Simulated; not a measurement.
## InAs (F-43m), comparing deformations

All numbers below come from an electronic-structure code, DFT PBE, scalar-relativistic, plane waves, PAW. Cutoff 420 eV, Γ-centred 16×16×16 k-points, Gaussian smearing of 0.15 eV. No spin polarisation. Energies are free energies at this smearing, counted from the undisturbed cell; pressure is positive in compression.

The starting cell (relaxed at this level):

```
In As
1.0
     0.00000    3.09338    3.09338
     3.09338    0.00000    3.09338
     3.09338    3.09338    0.00000
In As
1 1
Direct
  0.00000 0.00000 0.00000
  0.75000 0.75000 0.75000
```

The cell is strained by ε times a Voigt pattern (xx, yy, zz, yz, xz, xy; engineering shear) with fractional coordinates fixed. τ = (1/V0) dE/dε comes from the stress tensor. Of each scan, only the three points used here are listed.

```
           pattern        ε  τ (GPa)
(0, 0, 0, 1, 0, 0)  -0.0050    -0.25
(0, 0, 0, 1, 0, 0)   0.0000     0.00
(0, 0, 0, 1, 0, 0)   0.0050     0.25
(1, 1, 0, 0, 0, 0)  -0.0150    -3.41
(1, 1, 0, 0, 0, 0)   0.0000     0.02
(1, 1, 0, 0, 0, 0)   0.0150     3.08
(0, 0, 1, 0, 0, 0)  -0.0150    -1.07
(0, 0, 1, 0, 0, 0)   0.0000     0.01
(0, 0, 1, 0, 0, 0)   0.0150     1.05
```

Which constants do the scans give, and which deformation costs least for the same size of strain tensor?

The slope dτ/dε at zero (parabola through three points) is pᵀCp: (0, 0, 0, 1, 0, 0) gives C44 = 50 GPa; (1, 1, 0, 0, 0, 0) gives 2(C11 + C12) = 216 GPa; (0, 0, 1, 0, 0, 0) gives C11 = 71 GPa. The size of the strain tensor, ε:ε, is ε² times 0.5, 2.0, 1.0. Per unit of it the stiffnesses are 100, 108, 71 GPa, so (0, 0, 1, 0, 0, 0) is the softest of these: at ε:ε = (1 %)² the quadratic term costs 0.65 meV/atom against 1.00 for the stiffest. These are clamped-ion values.

What else follows for this cubic crystal?

From the unrounded slopes C11 = 70.7 and C12 = 37.5 GPa, so B = (C11 + 2 C12)/3 = 49 GPa and the Poisson ratio for a pull along a cube edge is C12/(C11 + C12) = 0.35.

How anisotropic is this cubic crystal?

Zener's ratio 2 C44/(C11 − C12) = 3.02 with clamped ions; it is 1 for an isotropic solid.

Forces appear on the atoms along this scan, and letting them relax would lower the energy and soften the response. In a metal these slopes depend on the k mesh and the smearing.

Timing: 30 of the runs behind this (PBE single point; inputs of 2 atoms) needed 5.4 to 32 s of wall time each (median 14 s), on 1 to 2 threads of AMD EPYC 9R45 (Zen 5) or Intel Xeon Platinum 8375C (Ice Lake). Launch command of the longest: `dft run input.yaml --threads 1 --pin off --max-ram 2560MiB --backend cpu --events-out ev --progress --plain --runs-dir out`. The hosts were shared, and the program was a development build.
